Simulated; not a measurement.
## Will P and As mix in InGaP2?

Level of theory: DFT PBEsol, scalar-relativistic, plane waves, PAW. Settings: 420 eV cutoff, 6×6×6 k-mesh, Gaussian smearing of 0.10 eV, no spin polarisation.

The relaxed crystal:

```yaml
crystal:
  lattice:
    - [3.99900, 6.92647, 0.00000]
    - [7.99800, 0.00000, 0.00000]
    - [3.99900, 2.30882, -6.56187]
  atoms:
    - { symbol: In, position: [0.50071, 0.50071, 0.49786] }
    - { symbol: In, position: [0.50071, 0.00071, 0.49786] }
    - { symbol: In, position: [0.00071, 0.50071, 0.49786] }
    - { symbol: In, position: [0.00071, 0.00071, 0.49786] }
    - { symbol: Ga, position: [0.00006, 0.00006, 0.99981] }
    - { symbol: Ga, position: [0.00006, 0.50006, 0.99981] }
    - { symbol: Ga, position: [0.50006, 0.00006, 0.99981] }
    - { symbol: Ga, position: [0.50006, 0.50006, 0.99981] }
    - { symbol: P, position: [0.11936, 0.11936, 0.64191] }
    - { symbol: P, position: [0.11936, 0.61936, 0.64191] }
    - { symbol: P, position: [0.61936, 0.11936, 0.64191] }
    - { symbol: P, position: [0.61936, 0.61936, 0.64191] }
    - { symbol: P, position: [0.62986, 0.62986, 0.11042] }
    - { symbol: P, position: [0.62986, 0.12986, 0.11042] }
    - { symbol: P, position: [0.12986, 0.62986, 0.11042] }
    - { symbol: P, position: [0.12986, 0.12986, 0.11042] }
```

As takes some of the 8 P sites (atoms counted from 1 above); cell and atoms relax within the symmetry of each ordered start. Mixing energies are taken at zero smearing, per mixed site, over the two end members in this structure (R3m (160); 22.72 and 25.41 Å³/atom), which needn't be the usual structure of either. The P sites are of 2 kinds that symmetry doesn't relate, so one Ω for all of them is rough.

The lowest cell of each fraction:

```csv
x(As),sites with As,ΔH (meV/site)
0.125,15,-4.5
0.250,9 13,10.5
0.500,10 11 13 14,15.0
0.750,10 11 12 13 14 15,11.4
```

**Question.** Read these as a regular solution, ΔH = Ω x(1 − x). What Ω does each fraction give, and does one Ω describe them?

**Answer.**
| x(As) | x(1 − x) | Ω (meV) | ideal entropy (k_B/site) |
| --- | --- | --- | --- |
| 0.125 | 0.1094 | -41 | 0.377 |
| 0.250 | 0.1875 | 56 | 0.562 |
| 0.500 | 0.2500 | 60 | 0.693 |
| 0.750 | 0.1875 | 61 | 0.562 |

A least-squares fit gives Ω = 51 meV. The values spread by 102 meV, so the parabola is a rough summary: ordered cells differ in their arrangement as well as their fraction, and the curve can be lopsided.

**Question.** What does that say about mixing at finite temperature?

**Answer.** The sign of ΔH changes with the fraction, so neither plain separation nor plain ordering describes the system; the cells with ΔH < 0 are candidates for ordered compounds within this structure. The estimate takes small ordered cells for a random alloy and leaves out vibrations, short-range order, melting and other structures, so it gives a scale, not a phase diagram.

Run times: 4 of the runs behind this (PBEsol cell relaxation; inputs of 16 atoms) needed 47 s to 2.7 min of wall time each, on 2 threads of Intel Xeon 6975P-C (Granite Rapids). Launch command: `dft run input.yaml --threads 2 --pin off --max-ram 5120MiB --backend cpu --events-out ev --progress --plain --runs-dir out`. The hosts were shared, and the program was a development build.
